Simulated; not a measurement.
The system is Cu3SbS4.

```
Sb Cu S
1.0
    -2.66859    2.66859    5.38165
     2.66859   -2.66859    5.38165
     2.66859    2.66859   -5.38165
Sb Cu S
1 3 4
Cartesian
  0.0000 0.0000 0.0000
  0.0000 0.0000 5.3816
  0.0000 2.6686 2.6908
  2.6686 0.0000 2.6908
  -1.3117 1.3117 6.7693
  1.3569 1.3569 -1.3876
  1.3117 -1.3117 6.7693
  1.3117 1.3117 3.9940
```

The cell isn't the ideal one: strained by -1 %.

```yaml
Program: an electronic-structure code
Task: relaxation of the atoms
Functional: PBE
Potentials_or_basis: built-in PAW
Cutoff: "420 eV (not typed: the program's choice for these potentials)"
k_mesh: 5 × 5 × 5
Occupations: fermi-dirac, width 0.05 eV
Spin: no spin polarisation
```

At the start: volume 19.16 Å³/atom.

**Question.** Where does the relaxation end?

**Answer.** Over 5 steps the energy falls by 19.8 meV/atom; space group I-42m (No. 121, to 0.05 Å).

The path:
| step | energy change (eV) | largest force (eV/Å) |
| --- | --- | --- |
| 1 | 0.0000 | 0.9007 |
| 2 | -0.1248 | 0.3541 |
| 3 | -0.1560 | 0.0925 |
| 4 | -0.1583 | 0.0271 |
| 5 | -0.1585 | 0.0030 |

Final structure:
```cif
data_structure
_symmetry_space_group_name_H-M 'P 1'
_symmetry_Int_Tables_number 1
_cell_length_a 6.5730
_cell_length_b 6.5730
_cell_length_c 6.5730
_cell_angle_alpha 132.094
_cell_angle_beta 132.094
_cell_angle_gamma 70.081
_cell_volume 153.30
loop_
_atom_site_label
_atom_site_type_symbol
_atom_site_fract_x
_atom_site_fract_y
_atom_site_fract_z
_atom_site_occupancy
Sb1 Sb 0.00000 0.00000 0.00000 1
Cu1 Cu 0.50000 0.50000 0.00000 1
Cu2 Cu 0.75000 0.25000 0.50000 1
Cu3 Cu 0.25000 0.75000 0.50000 1
S1 S 0.86705 0.39923 0.00000 1
S2 S 0.13295 0.13295 0.53218 1
S3 S 0.39923 0.86705 0.00000 1
S4 S 0.60077 0.60077 0.46782 1
```

Caveat: the run has no spin polarisation; the thresholds are loose for stress.

Timing: the PBE relaxation behind this (8 atoms in its input) needed 20 s of wall time on 4 threads of Arm Neoverse V2, with a peak memory of 0.59 GiB. The command was `dft run input.yaml --threads 4 --pin off --max-ram 11264MiB --backend cpu --events-out ev --progress --plain --runs-dir out`. The host was shared, so the time is rough. The program was a development build.
